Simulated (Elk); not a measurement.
# HgTe (Coloradoite): equation of state with LDA

**What was measured.**

A printed reference work, monograph reports, for a bulk crystal of HgTe: bulk modulus 43 GPa.

The system is HgTe (Coloradoite).

```
CELL_PARAMETERS angstrom
0.00000 3.21450 3.21450
3.21450 0.00000 3.21450
3.21450 3.21450 0.00000
ATOMIC_POSITIONS crystal
Hg 0.00000 0.00000 0.00000
Te 0.75000 0.75000 0.75000
```

```
Program             : Elk 11.2.3 (patched build)
Task                : equation of state
Functional          : LDA
Potentials or basis : APW+lo converged
rgkmax              : 10
k mesh              : 7 × 7 × 7
Occupations         : fermi-dirac, width 0.05 eV
Spin                : no spin polarisation
```

The equilibrium volume is 33.36 Å³/atom and the bulk modulus is 47 GPa. The pressure derivative of the bulk modulus is 5.1 (rough: it moves with the points fitted).

Energy against volume, from the lowest point:
| volume (Å³/atom) | energy (meV/atom) |
| --- | --- |
| 31.223 | 23.07 |
| 31.887 | 10.46 |
| 32.551 | 2.94 |
| 33.215 | 0.00 |
| 33.880 | 1.01 |
| 34.544 | 5.69 |
| 35.208 | 13.40 |

All runs of the series together: 15 min on 2 threads of Arm Neoverse V1, on a shared host.

Against the measured bulk modulus of HgTe, 43 GPa (a printed reference work, monograph), the calculated 47 GPa is off by +10.0 %. The fit is for a static lattice scaled at fixed shape and fixed fractional positions.

The run has no spin-orbit coupling, so splittings on Hg, Te are missing.
